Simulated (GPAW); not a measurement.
Write an ASE script for GPAW 26.7.0 that does the following.

* Task: equation of state
* Functional: PBEsol
* Potentials or basis: PAW data sets generated in the run's folder for this functional
* Cutoff: 800 eV
* Basis: pw
* k mesh: 10 × 10 × 10
* Occupations: fermi-dirac, width 0.05 eV
* Spin: no spin polarisation
* Maxiter: 150
* Eos scales: [0.94, 0.96, 0.98, 1.0, 1.02, 1.04, 1.06]

Crystal: TaC.

```
CELL_PARAMETERS angstrom
0.00000 2.22300 2.22300
2.22300 0.00000 2.22300
2.22300 2.22300 0.00000
ATOMIC_POSITIONS crystal
Ta 0.00000 0.00000 0.00000
C 0.50000 0.50000 0.50000
```

These files were run (other wordings do the same):

run.py

```python
from ase import Atoms
from ase.eos import EquationOfState
from ase.io import Trajectory
from ase.units import GPa
from gpaw import GPAW, PW, setup_paths

setup_paths.insert(0, '.')

atoms = Atoms(['Ta', 'C'],
              cell=[[0.0, 2.223, 2.223],
                    [2.223, 0.0, 2.223],
                    [2.223, 2.223, 0.0]],
              scaled_positions=[[0.0, 0.0, 0.0],
                                [0.5, 0.5, 0.5]],
              pbc=True)

traj = Trajectory('eos.traj', 'w')
volumes, energies = [], []
for x in [0.94, 0.96, 0.98, 1.0, 1.02, 1.04, 1.06]:
    a = atoms.copy()
    a.set_cell(atoms.cell * x**(1 / 3), scale_atoms=True)
    calc = GPAW(mode=PW(800),
                xc='PBEsol',
                kpts={'size': (10, 10, 10), 'gamma': True},
                occupations={'name': 'fermi-dirac', 'width': 0.05},
                nbands=19,
                convergence={'density': 1e-05, 'energy': 1e-05},
                maxiter=150,
                txt=f'eos-{x:.2f}.txt')
    a.calc = calc
    energies.append(a.get_potential_energy(force_consistent=True))
    volumes.append(a.get_volume())
    p = -a.get_stress()[:3].mean() / GPa
    calc.write(f'eos-{x:.2f}.gpw')
    traj.write(a)
    print(f'{x:.2f} {volumes[-1]:10.4f} A^3 {energies[-1]:14.6f} eV {p:9.3f} GPa', flush=True)

v0, e0, B = EquationOfState(volumes, energies, eos='birchmurnaghan').fit()
print(f'V0 = {v0:.4f} A^3, E0 = {e0:.6f} eV, B0 = {B / GPa:.2f} GPa')
```

Potentials or basis: PAW data sets generated in the run's folder for this functional, pw.

Run with:

```console
$ gpaw-setup -f PBEsol C Ta
$ OMP_NUM_THREADS=1 python run.py
```

It gave:

* Equilibrium volume: 10.96 Å³/atom
* Bulk modulus: 344 GPa
* Pressure derivative of the bulk modulus: 4.2

Wall time 2.8 min on 1 thread of Arm Neoverse V1 (shared host), peak memory 0.24 GiB.
